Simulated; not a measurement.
Runs of the program on HgS. The structure is cubic, space group F-43m (No. 216). The conventional cell has a = 5.852 Å, b = 5.852 Å, c = 5.852 Å, α = 90.00°, β = 90.00°, γ = 90.00°. Hg (site symmetry -43m) is surrounded by 4 S at 2.53 Å. S (site symmetry -43m) has 4 Hg at 2.53 Å as nearest neighbours. Measurements of this composition are mostly on another form, of space group No. 152.

| task | level | potentials or basis | spin | cell | k mesh | cutoff (eV) | smearing | gap on the mesh (eV) | pressure (GPa) | relaxed volume (Å³/atom) |
| --- | --- | --- | --- | --- | --- | --- | --- | --- | --- | --- |
| band structure | PBEsol | all-electron LAPW, relativistic spinors | SOC, no magnetisation | as given | 6 × 6 × 6 | 249 | fermi-dirac 0.05 eV | 0.11 | (a) | - |
| relaxation of cell and atoms | revPBE+D3(BJ) | all-electron LAPW, scalar-relativistic | off | relaxed | 8 × 8 × 8 | - | fermi-dirac 0.05 eV | - | 0.0 | 25.62 |
| band structure | BLYP | all-electron LAPW, scalar-relativistic | off | as given | 8 × 8 × 8 | 249 | fermi-dirac 0.05 eV | - | 8.4 | - |
| single point | LDA | all-electron LAPW, scalar-relativistic | off | as given | 8 × 8 × 8 | 249 | gaussian 0.1 eV | none | (b) | - |
| band structure | revPBE | all-electron LAPW, scalar-relativistic | off | as given | 8 × 8 × 8 | 249 | fermi-dirac 0.05 eV | - | 5.9 | - |
| relaxation of cell and atoms | RPBE+D4 | all-electron LAPW, scalar-relativistic | off | relaxed | 8 × 8 × 8 | - | fermi-dirac 0.05 eV | - | 0.0 | 25.89 |
| density of states | LDA | all-electron LAPW, relativistic spinors | SOC, no magnetisation | as given | 6 × 6 × 6 | 249 | gaussian 0.01 eV | 0.11 | -2.0 | - |

Alike in all rows: basis error allowed 0.001 eV/atom.

**Question.** Estimate the missing entries.

**Answer.** (a) 0.1; (b) -1.3.

Caveats: spin-orbit coupling is left out, which moves the levels of the heavy elements (some runs).

A k mesh can miss the band edges, and rows without SOC leave out spin-orbit coupling on Hg.

A gap of «none» marks a metal or a gap under the smearing width.

Runs at the PBE level aren't shown here.

Run times: 7 timed runs behind this (inputs of 2 atoms) needed 27 s to 1.8 min of wall time each (median 56 s), on one thread of Intel Xeon at 2.5 GHz (Skylake/Cascade Lake). Of these: LDA single point, 27 s; revPBE band structure, 35 s; BLYP band structure, 38 s; revPBE+D3(BJ) cell relaxation, 56 s; RPBE+D4 cell relaxation, 65 s; PBEsol band structure with spin-orbit coupling, 1.8 min. Launch command: `dft run input.yaml --threads 1 --pin off --max-ram 3072MiB --backend cpu --events-out ev --progress --plain --runs-dir out`. The times give a sense of scale, and aren't a controlled comparison. The hosts were shared, so the times are rough. The program was a development build.
